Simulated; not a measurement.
Notes on a calculation: TlI

**What was measured.** A cell as deposited of orthorhombic TlI (space group Cmcm), temperature not stated, from the Crystallography Open Database (1963), has axes, shortest first, 4.582, 5.251, 12.920 Å and 38.86 Å³/atom.

Method: r²SCAN, scalar-relativistic; no spin polarisation; PAW, 500 eV, 6×6×4 k-mesh, Gaussian smearing of 0.05 eV; PAW files: the program's generated set soft_2.

The chain of runs began from a cell as deposited in COD, expanded in volume.

The first cell, 1 % over the database's volume:

```cif
data_structure
_symmetry_space_group_name_H-M 'P 1'
_symmetry_Int_Tables_number 1
_cell_length_a 6.8770
_cell_length_b 6.8770
_cell_length_c 5.2684
_cell_angle_alpha 90.000
_cell_angle_beta 90.000
_cell_angle_gamma 140.947
_cell_volume 156.98
loop_
_atom_site_label
_atom_site_type_symbol
_atom_site_fract_x
_atom_site_fract_y
_atom_site_fract_z
_atom_site_occupancy
Tl1 Tl 0.60800 0.39200 0.25000 1
Tl2 Tl 0.39200 0.60800 0.75000 1
I1 I 0.86670 0.13330 0.25000 1
I2 I 0.13330 0.86670 0.75000 1
```

The first steps of the search for zero pressure:

| run | level | k-mesh | kind | V (Å³/atom) | P (GPa) | gap on the mesh (eV) |
| --- | --- | --- | --- | --- | --- | --- |
| 1 | PBE, 420 eV | 6×6×4 | cell and atoms relaxed | 41.96 | 0.1 | 2.29 |
| 2 | r²SCAN | 6×6×4 | shape and atoms relaxed, volume fixed | 41.96 | -0.5 | 2.74 |

At which volume does r²SCAN reach zero pressure?

40.14 Å³/atom, about 2.3 % over the start.

The steps that followed:

| run | level | k-mesh | kind | V (Å³/atom) | P (GPa) | E − E(final) (meV/atom) | gap on the mesh (eV) |
| --- | --- | --- | --- | --- | --- | --- | --- |
| 3 | r²SCAN | 6×6×4 | shape and atoms relaxed, volume fixed | 41.79 | -0.5 | 2.5 | 2.77 |
| 4 | r²SCAN | 6×6×4 | shape and atoms relaxed, volume fixed | 37.61 | 1.2 | 9.3 | 2.74 |
| 5 | r²SCAN | 6×6×4 | shape and atoms relaxed, volume fixed | 40.29 | -0.1 | 0.0 | 2.78 |
| 6 | r²SCAN | 6×6×4 | shape and atoms relaxed, volume fixed | 40.14 | 0.0 | 0.0 | 2.78 |

The cell is relaxed to zero pressure at this level.

The final structure (symmetry read at 0.01 Å). The structure is orthorhombic, space group Cmcm (No. 63). The conventional cell has a = 4.677 Å, b = 13.060 Å, c = 5.257 Å, α = 90.00°, β = 90.00°, γ = 90.00°. Around Tl (site symmetry m2m) lie 5 I at 3.34 to 3.54 Å. I (site symmetry m2m) has 5 Tl at 3.34 to 3.54 Å as nearest neighbours. (Neighbours are counted to 15 % beyond the shortest distance.)

At the final geometry the gap, band path included, is 2.53 eV. The equation of state gives B0 = 14.7 GPa and B0′ = 7.2. The elastic tensor is positive definite (smallest eigenvalue 3.2 GPa). Against the elements' standard states, run alike and uncorrected, the formation energy is -0.76 eV/atom. The runs in the table took roughly 11 core-minutes.

**Reading the result.**

Within 0.6 eV of the edges the projected states are 78 % I 5p at the top of the valence band and 86 % Tl 6p at the bottom of the conduction band. The lowest excitation takes an electron from I back to Tl, as in ionic insulators.

Bader charges against formal ones: Tl +0.60 (+1), I −0.60 (−1). The cations give up 60 % of the formal charge; Bader charges stay under formal ones because the anions' density reaches into the cations' basins, the more so the higher the formal charge and the softer the anion.

**Against experiment.** r²SCAN gives 4.677, 5.257, 13.060 Å and 40.14 Å³/atom, +3.3 % in volume (+1.1 % in length) from the database's cell. The axes miss by +2.1 %, +0.1 %, +1.1 %. The static lattice lacks zero-point motion and thermal expansion, roughly 2.1 to 5.3 % in volume at 300 K (room temperature assumed) by Grüneisen's rule, γ·3k_BT/(B0·V0) with γ of 1 to 2.5, so this level's own overestimate is larger than the figure, nearer 5 to 9 %. Spin–orbit coupling, left out, also moves the volume of such heavy elements' compounds.

Semilocal functionals underestimate band gaps, commonly by a third or more. These numbers lack spin–orbit coupling.

For this crystal the k-mesh misses a band edge: under r²SCAN at the relaxed cell a band path gives a gap of 2.53 eV where the mesh alone gives 2.78 eV, so gaps on the mesh are upper bounds.
